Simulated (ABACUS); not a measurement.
# BaO (Fm-3m) in ABACUS: reference runs

Reference runs on BaO: the cell as given and a disturbed copy.

All numbers are computed with ABACUS 3.10.1; they aren't measurements. Logs are shortened: lines on timing, memory, paths and dates and some standing lists are left out, and cuts for length are marked.

### Step 1. The crystal as given

Symmetry: Fm-3m, No. 225, cubic system. Conventional cell: a = 5.500 Å, b = 5.500 Å, c = 5.500 Å, α = 90.00°, β = 90.00°, γ = 90.00°. Ba (site symmetry m-3m) has 6 O at 2.75 Å as nearest neighbours. O (site symmetry m-3m) has 6 Ba at 2.75 Å as nearest neighbours.

### Step 2. Single point, PBE

The input, INPUT:

```
INPUT_PARAMETERS
suffix              BaO
calculation         scf
basis_type          pw
pseudo_dir          ./
symmetry            1
dft_functional      pbe
ecutwfc             84
pseudo_rcut         10
nspin               1
nbands              12
ks_solver           dav
smearing_method     fd
smearing_sigma      0.00367493
scf_thr             1e-08
scf_nmax            100
mixing_type         broyden
mixing_beta         0.7
cal_force           1
cal_stress          1
kpar                4
```

The input, STRU:

```
ATOMIC_SPECIES
Ba 137.3270 Ba.upf
O 15.9990 O.upf

LATTICE_CONSTANT
1.8897261246

LATTICE_VECTORS
0.0000000000 2.7500000000 2.7500000000
2.7500000000 0.0000000000 2.7500000000
2.7500000000 2.7500000000 0.0000000000

ATOMIC_POSITIONS
Direct

Ba
0.0
1
0.0000000000 0.0000000000 0.0000000000 1 1 1

O
0.0
1
0.5000000000 0.5000000000 0.5000000000 1 1 1
```

The input, KPT:

```
K_POINTS
0
Gamma
8 8 8 0 0 0
```

Potentials or basis: PseudoDojo NC SR 0.4.1 PBE standard, plane waves.

The run is started by

```sh
$ OMP_NUM_THREADS=1 mpirun -np 4 abacus > log
```

running log:

```text
ABACUS v3.10.1

               Atomic-orbital Based Ab-initio Computation at UStc

 ------------------------------------------------------------------------------------

 READING GENERAL INFORMATION
                           global_out_dir = OUT.BaO/
                           global_in_card = INPUT
                               pseudo_dir = ./
                              orbital_dir =
                                    DSIZE = 4
                                    GSIZE = 1

 READING UNITCELL INFORMATION
                                    ntype = 2
                  lattice constant (Bohr) = 1.88973
              lattice constant (Angstrom) = 1

 READING ATOM TYPE 1
                               atom label = Ba
                      L=0, number of zeta = 1
                      L=1, number of zeta = 1
                      L=2, number of zeta = 1
             number of atom for this type = 1

 READING ATOM TYPE 2
                               atom label = O
                      L=0, number of zeta = 1
                      L=1, number of zeta = 1
                      L=2, number of zeta = 1
             number of atom for this type = 1

                        TOTAL ATOM NUMBER = 2
DIRECT COORDINATES
    atom                   x                   y                   z     mag                  vx                  vy                  vz
taud_Ba1            0.0000000000        0.0000000000        0.0000000000  0.0000        0.0000000000        0.0000000000        0.0000000000
taud_O1            0.5000000000        0.5000000000        0.5000000000  0.0000        0.0000000000        0.0000000000        0.0000000000

                          Volume (Bohr^3) = 280.689
                             Volume (A^3) = 41.5937

 Lattice vectors: (Cartesian coordinate: in unit of a_0)
                   +0               +2.75               +2.75
                +2.75                  +0               +2.75
                +2.75               +2.75                  +0
 Reciprocal vectors: (Cartesian coordinate: in unit of 2 pi/a_0)
            -0.181818           +0.181818           +0.181818
            +0.181818           -0.181818           +0.181818
            +0.181818           +0.181818           -0.181818
 The esolver type has been set to : ksdft_pw

                PAO radial cut off (Bohr) = 10

 Read in pseudopotential file is Ba.upf
                     pseudopotential type = NC
          exchange-correlation functional = PBE
                 nonlocal core correction = 1
                        valence electrons = 10
                                     lmax = 2
                           number of zeta = 3
                     number of projectors = 6
                           L of projector = 0
[... 5 lines left out ...]
                PAO radial cut off (Bohr) = 10

[... 177 lines left out ...]
 Init Non-Local-Pseudopotential done.

                                     npwx = 3695

 Make real space PAO into reciprocal space.
       max mesh points in Pseudopotential = 1001
     dq(describe PAO in reciprocal space) = 0.01
                                    max q = 1104

 number of pseudo atomic orbitals for Ba is 3
WARNING: norm of atomic wavefunction # 3 of atomic type Ba is 0.995853, renormalized

 number of pseudo atomic orbitals for O is 2

 -------------------------------------------
 SELF-CONSISTENT
 -------------------------------------------
                                 init_chg = atomic

 PW ALGORITHM --------------- ION=   1  ELEC=   1--------------------------------

 Density error is 0.739164246503
                          Error Threshold = 0.01
----------------------------------------------------------
     Energy           Rydberg                 eV
----------------------------------------------------------
 E_KohnSham     -89.1216363228       -1212.5620690744
 E_Harris       -85.5198604172       -1163.5573938388
 E_Fermi        0.5862804625         7.9767549154
----------------------------------------------------------
[... 99 lines left out ...]
 Density error is 1.13937991411e-10
                          Error Threshold = 1.05436775379e-10
----------------------------------------------------------
     Energy           Rydberg                 eV
----------------------------------------------------------
 E_KohnSham     -89.4589716442       -1217.1517515820
 E_KS(sigma->0) -89.4589716442       -1217.1517515819
 E_Harris       -89.4589306764       -1217.1511941858
 E_band         -0.6944644798        -9.4486739834
 E_one_elec     -9.3170232770        -126.7646049664
 E_Hartree      14.3004905521        194.5681557034
 E_xc           -21.8673057542       -297.5199581650
 E_Ewald        -72.5751331651       -987.4353441538
 E_entropy(-TS) -0.0000000000        -0.0000000001
 E_descf        0.0000000000         0.0000000000
 E_exx          0.0000000000         0.0000000000
 E_Fermi        0.7327626841         9.9697477859
----------------------------------------------------------

 charge density convergence is achieved
 final etot is -1217.1517516 eV
 EFERMI = 9.9697477859 eV

 STATE ENERGY(eV) AND OCCUPATIONS    NSPIN == 1
 1/8 kpoint (Cartesian) = 0.0000 0.0000 0.0000 (3695 pws)
       1       -16.9370     0.00390625
       2       -6.06500     0.00390625
       3       -1.39398     0.00390625
       4       -1.39398     0.00390625
       5       -1.39398     0.00390625
       6        8.52951     0.00390625
       7        8.52951     0.00390625
       8        8.52951     0.00390625
       9        12.6266    3.27184e-26
      10        13.6696    2.85197e-35
      11        13.6696    2.85197e-35
      12        13.6696    2.85197e-35
[... 57 lines left out ...]
 6/8 kpoint (Cartesian) = 0.0000 0.0000 0.045455 (3651 pws)
       1       -16.8852      0.0234375
       2       -6.19901      0.0234375
       3       -1.48984      0.0234375
       4       -1.48984      0.0234375
       5       -1.35478      0.0234375
       6        7.85512      0.0234375
       7        8.51249      0.0234375
       8        8.51249      0.0234375
       9        12.9871    1.44921e-28
      10        13.3083    2.35429e-31
      11        14.3075    4.92488e-40
      12        14.3075    4.92488e-40

[... levels at 2 further k points ...]

------------------------------------------------------------------------------------------
 TOTAL-FORCE (eV/Angstrom)
------------------------------------------------------------------------------------------
                       Ba1         0.0000000000         0.0000000000         0.0000000000
                        O1         0.0000000000         0.0000000000         0.0000000000
------------------------------------------------------------------------------------------

----------------------------------------------------------------
 TOTAL-STRESS (KBAR)
----------------------------------------------------------------
        37.6085621277        -0.0000000000        -0.0000000000
        -0.0000000000        37.6085621277         0.0000000000
        -0.0000000000         0.0000000000        37.6085621277
----------------------------------------------------------------
 TOTAL-PRESSURE: 37.608562 KBAR

 --------------------------------------------
 !FINAL_ETOT_IS -1217.1517515820128210 eV
 --------------------------------------------
```

stdout:

```text
ABACUS v3.10.1

               Atomic-orbital Based Ab-initio Computation at UStc

%%%%%%%%%%%%%%%%%%%%%%%%%%%%%%%%%%%%%%%%%%%%%%%%%%%%%%%%%%%%%%%%%%%%%%%%%%%%%%%%%%%%%%%%%%%%%%%%%%%%%%%%%
 Warning: the number of valence electrons in pseudopotential > 2 for Ba: [Xe] 6s2
[... 36 lines left out ...]
 TOTAL-STRESS (KBAR)
----------------------------------------------------------------
        37.6085621277        -0.0000000000        -0.0000000000
        -0.0000000000        37.6085621277         0.0000000000
        -0.0000000000         0.0000000000        37.6085621277
----------------------------------------------------------------
 TOTAL-PRESSURE: 37.608562 KBAR
```

Run time: 8.7 s. Hardware: 4 MPI ranks of Intel Xeon at 2.60GHz (Ice Lake), shared host; peak memory 0.36 GiB.

What came out:

| Quantity | Value |
| --- | --- |
| Free energy | -1217.1518 eV |
| Pressure | 3.8 GPa |
| Band gap on the k mesh | 1.94 eV, direct |

Caveat: this release of the barium file is off; spin-orbit coupling is left out, which moves the levels of the heavy elements. A k mesh can miss the band edges.

### Step 3. Single point, PBE (atoms moved at random, drawn with an rms of 0.05 Å)

INPUT is that of step 2.

STRU: that of step 2 with these lines changed.

```diff
@@ -18,3 +18,3 @@
 1
-0.0000000000 0.0000000000 0.0000000000 1 1 1
+-0.0122640000 0.0104160000 0.0059950000 1 1 1
 
@@ -23,2 +23,2 @@
 1
-0.5000000000 0.5000000000 0.5000000000 1 1 1
+0.5033200000 0.5062300000 0.5031880000 1 1 1
```

KPT is that of step 2.

Potentials or basis: PseudoDojo NC SR 0.4.1 PBE standard, plane waves.

The run is started by

```sh
$ OMP_NUM_THREADS=1 mpirun -np 4 abacus > log
```

running log:

```text
ABACUS v3.10.1

               Atomic-orbital Based Ab-initio Computation at UStc

 ------------------------------------------------------------------------------------

 READING GENERAL INFORMATION
                           global_out_dir = OUT.BaO/
                           global_in_card = INPUT
                               pseudo_dir = ./
                              orbital_dir =
                                    DSIZE = 4
                                    GSIZE = 1

 READING UNITCELL INFORMATION
                                    ntype = 2
                  lattice constant (Bohr) = 1.88973
              lattice constant (Angstrom) = 1

 READING ATOM TYPE 1
                               atom label = Ba
                      L=0, number of zeta = 1
                      L=1, number of zeta = 1
                      L=2, number of zeta = 1
             number of atom for this type = 1

 READING ATOM TYPE 2
                               atom label = O
                      L=0, number of zeta = 1
                      L=1, number of zeta = 1
                      L=2, number of zeta = 1
             number of atom for this type = 1

                        TOTAL ATOM NUMBER = 2
DIRECT COORDINATES
    atom                   x                   y                   z     mag                  vx                  vy                  vz
taud_Ba1            0.9877360000        0.0104160000        0.0059950000  0.0000        0.0000000000        0.0000000000        0.0000000000
taud_O1            0.5033200000        0.5062300000        0.5031880000  0.0000        0.0000000000        0.0000000000        0.0000000000

                          Volume (Bohr^3) = 280.689
                             Volume (A^3) = 41.5937

 Lattice vectors: (Cartesian coordinate: in unit of a_0)
                   +0               +2.75               +2.75
                +2.75                  +0               +2.75
                +2.75               +2.75                  +0
 Reciprocal vectors: (Cartesian coordinate: in unit of 2 pi/a_0)
[... 225 lines left out ...]
----------------------------------------------------------
     Energy           Rydberg                 eV
----------------------------------------------------------
 E_KohnSham     -89.1214469655       -1212.5594927363
 E_Harris       -85.5170090864       -1163.5185994928
 E_Fermi        0.5908229753         8.0385589734
----------------------------------------------------------
[... 99 lines left out ...]
 Density error is 8.8978384821e-11
                          Error Threshold = 9.16482169323e-11
----------------------------------------------------------
     Energy           Rydberg                 eV
----------------------------------------------------------
 E_KohnSham     -89.4589078454       -1217.1508835541
 E_KS(sigma->0) -89.4589078454       -1217.1508835541
 E_Harris       -89.4588742227       -1217.1504260942
 E_band         -0.6954266283        -9.4617646864
 E_one_elec     -9.3321859805        -126.9709041306
 E_Hartree      14.3078854074        194.6687678723
 E_xc           -21.8677410481       -297.5258806430
 E_Ewald        -72.5668662242       -987.3228666528
 E_entropy(-TS) -0.0000000000        -0.0000000001
 E_descf        0.0000000000         0.0000000000
 E_exx          0.0000000000         0.0000000000
 E_Fermi        0.7328713140         9.9712257716
----------------------------------------------------------

 charge density convergence is achieved
 final etot is -1217.1508836 eV
 EFERMI = 9.9712257716 eV

 STATE ENERGY(eV) AND OCCUPATIONS    NSPIN == 1
 1/65 kpoint (Cartesian) = 0.0000 0.0000 0.0000 (3695 pws)
       1       -16.9361     0.00390625
       2       -6.06886     0.00390625
       3       -1.39332     0.00390625
       4       -1.39297     0.00390625
       5       -1.39110     0.00390625
       6        8.52008     0.00390625
       7        8.52223     0.00390625
       8        8.52360     0.00390625
       9        12.6245    3.51112e-26
      10        13.6713    2.84247e-35
      11        13.6752    2.62467e-35
      12        13.6820    2.29329e-35
[... 57 lines left out ...]
 6/65 kpoint (Cartesian) = 0.022727 -0.022727 0.022727 (3644 pws)
       1       -16.8969     0.00781250
       2       -6.18427     0.00781250
       3       -1.44020     0.00781250
       4       -1.41209     0.00781250
       5       -1.39948     0.00781250
       6        8.18732     0.00781250
       7        8.32611     0.00781250
       8        8.33543     0.00781250
       9        13.2449    2.86960e-31
      10        13.5474    6.76360e-34
      11        13.9605    1.74572e-37
      12        13.9691    1.46980e-37

[... levels at 59 further k points ...]

------------------------------------------------------------------------------------------
 TOTAL-FORCE (eV/Angstrom)
------------------------------------------------------------------------------------------
                       Ba1        -0.0129643401         0.0241287584         0.0213900581
                        O1         0.0129643401        -0.0241287584        -0.0213900581
------------------------------------------------------------------------------------------

----------------------------------------------------------------
 TOTAL-STRESS (KBAR)
----------------------------------------------------------------
        37.5553841254         0.0318357830         0.0281198030
         0.0318357830        38.1794323432        -0.0523327825
         0.0281198030        -0.0523327825        37.9975246832
----------------------------------------------------------------
 TOTAL-PRESSURE: 37.910780 KBAR

 --------------------------------------------
 !FINAL_ETOT_IS -1217.1508835541380904 eV
 --------------------------------------------
```

stdout:

```text
ABACUS v3.10.1

               Atomic-orbital Based Ab-initio Computation at UStc

%%%%%%%%%%%%%%%%%%%%%%%%%%%%%%%%%%%%%%%%%%%%%%%%%%%%%%%%%%%%%%%%%%%%%%%%%%%%%%%%%%%%%%%%%%%%%%%%%%%%%%%%%
 Warning: the number of valence electrons in pseudopotential > 2 for Ba: [Xe] 6s2
[... 36 lines left out ...]
 TOTAL-STRESS (KBAR)
----------------------------------------------------------------
        37.5553841254         0.0318357830         0.0281198030
         0.0318357830        38.1794323432        -0.0523327825
         0.0281198030        -0.0523327825        37.9975246832
----------------------------------------------------------------
 TOTAL-PRESSURE: 37.910780 KBAR
```

Wall time 66 s (4 MPI ranks of Intel Xeon at 2.60GHz (Ice Lake), shared host); peak memory 0.56 GiB.

What came out:

```
Free energy            : -1217.1509 eV
Pressure               : 3.8 GPa
Largest force          : 0.035 eV/Å
Band gap on the k mesh : 1.95 eV, direct
```

Forces in eV/Å, atoms in the order of the input:
```
Ba  -0.013  0.024  0.021
O    0.013 -0.024 -0.021
```

Caveat: this release of the barium file is off; spin-orbit coupling is left out, which moves the levels of the heavy elements.
